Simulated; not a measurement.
**Trial inputs on Li₂PdO₂**

All trials start from this input:

```yaml
crystal:
  lattice:
    - [-1.4875, 1.87, 4.677]
    - [1.4875, -1.87, 4.677]
    - [1.4875, 1.87, -4.677]
  atoms:
    - { symbol: Li, position: [0.265, 0.265, 0.0] }
    - { symbol: Li, position: [0.735, 0.735, 0.0] }
    - { symbol: Pd, position: [0.0, 0.0, 0.0] }
    - { symbol: O, position: [0.143, 0.643, 0.5] }
    - { symbol: O, position: [0.857, 0.357, 0.5] }
basis:
  ecutwfc: 420
kpoints:
  mp_grid: { grid: [6, 6, 6] }
hamiltonian:
  xc: pbe
scf:
  occupations: { method: gaussian, width: 0.1 }
output:
  forces: true
  stress: true
  eigenvalues: true
```

Command:

```bash
dft run input.yaml --threads 1 --pin off --max-ram 1331MiB --backend cpu --events-out ev --progress --plain --runs-dir out
```

The run converges in 6 SCF iterations on 46 irreducible k-points: pressure 9.03 GPa, largest force 1.213 eV/Å, gap on the sampled k-points 1.41 eV.

The inputs are trials, many of them unsound on purpose. Their numbers show the effect of the settings and aren't properties of the material. Each trial's input is given as a difference from the reference's; energies are extrapolated to zero smearing where there is one, and pressure is positive in compression.

Trial 1:

```diff
 kpoints:
-  mp_grid: { grid: [6, 6, 6] }
+  mp_grid: { kspacing: 0.86 }
 hamiltonian:
+  hubbard: { sites: [{ species: Pd, l: d, u_eff: 0.68 }] }
 scf:
-  occupations: { method: gaussian, width: 0.1 }
+  occupations: { method: methfessel_paxton, width: 0.096 }
```

How does this run end?

The run converges in 9 SCF iterations on 18 irreducible k-points: pressure 9.21 GPa, largest force 1.265 eV/Å, gap on the sampled k-points 1.69 eV. Under a U the state reached may not be the lowest.

Trial 2:

```diff
 basis:
-  ecutwfc: 420
+  ecutwfc: 600
 kpoints:
-  mp_grid: { grid: [6, 6, 6] }
+  mp_grid: { kspacing: 0.49 }
 hamiltonian:
+  dispersion: d3bjatm
 scf:
-  occupations: { method: gaussian, width: 0.1 }
+  occupations: { method: fixed }
+  max_iter: 80
+  convergence: { dr2_threshold: "1e-8 eV" }
```

How does this run end?

The run converges in 7 SCF iterations on 46 irreducible k-points: pressure 5.50 GPa, largest force 1.217 eV/Å, gap on the sampled k-points 1.41 eV. It warns that the SCF threshold is loose for the stress.

Trial 3:

```diff
 hamiltonian:
-  xc: pbe
+  xc: lda
```

What happens?

The run converges in 7 SCF iterations on 46 irreducible k-points: pressure -1.03 GPa, largest force 0.908 eV/Å, gap on the sampled k-points 1.30 eV.

Trial 4:

```diff
 basis:
+  ecutrho_ratio: 12
 kpoints:
-  mp_grid: { grid: [6, 6, 6] }
+  mp_grid: { kspacing: 0.95 }
 hamiltonian:
-  xc: pbe
+  xc: revpbe
 scf:
+  mixing: { algorithm: broyden, beta: 0.35, ndim: 4 }
+  convergence: { dr2_threshold: "1e-10 eV" }
+  max_iter: 54
```

How does this run end?

The run converges in 13 SCF iterations on 8 irreducible k-points: pressure 11.95 GPa, largest force 1.250 eV/Å, gap on the sampled k-points 1.53 eV. Forces of revPBE on these PAW sets can be off by 10 %.

Trial 5:

```diff
 kpoints:
-  mp_grid: { grid: [6, 6, 6] }
+  mp_grid: { grid: [2, 2, 2], shift: [0.5, 0.5, 0] }
+relax:
+  adjacent_minimum: "off"
+  f_tol: 0.008
+  max_steps: 5
+  cell: {}
```

What does the program give?

It warns that the mesh lowers the symmetry. The run stops unconverged after 37 SCF iterations:

```text
Error: variable-cell relaxation did not converge after 5 steps: max|allowed force component| = 2.15e-2 eV/Å (threshold 8.0e-3), largest principal stress residual = 1.16e-1 GPa on the free part of the cell (threshold 5.0e-2). Raise `relax.max_steps` over both its present limit and 5 …
```

Next try, with these keys changed back:

```diff
-relax:
-  adjacent_minimum: "off"
-  f_tol: 0.008
-  max_steps: 5
-  cell: {}
```

The run converges in 7 SCF iterations on 3 irreducible k-points: energy 10.00 meV per atom below the reference, pressure 8.08 GPa, largest force 1.619 eV/Å, gap on the sampled k-points 2.16 eV. It warns that the mesh lowers the symmetry.

Time and hardware: 7 timed runs behind this (inputs of 5 atoms; 1 unconverged or failed) lasted 3.9 to 16 s of wall time each (median 10 s), on one thread (processor not recorded). Of these: PBE single point (2 runs), 3.9 to 9.2 s each; revPBE single point, 8.5 s; PBE+U single point, 10 s; PBE+D3(BJ)+ATM single point, 14 s; LDA single point, 16 s. The times give a sense of scale, and aren't a controlled comparison. The program was a development build.
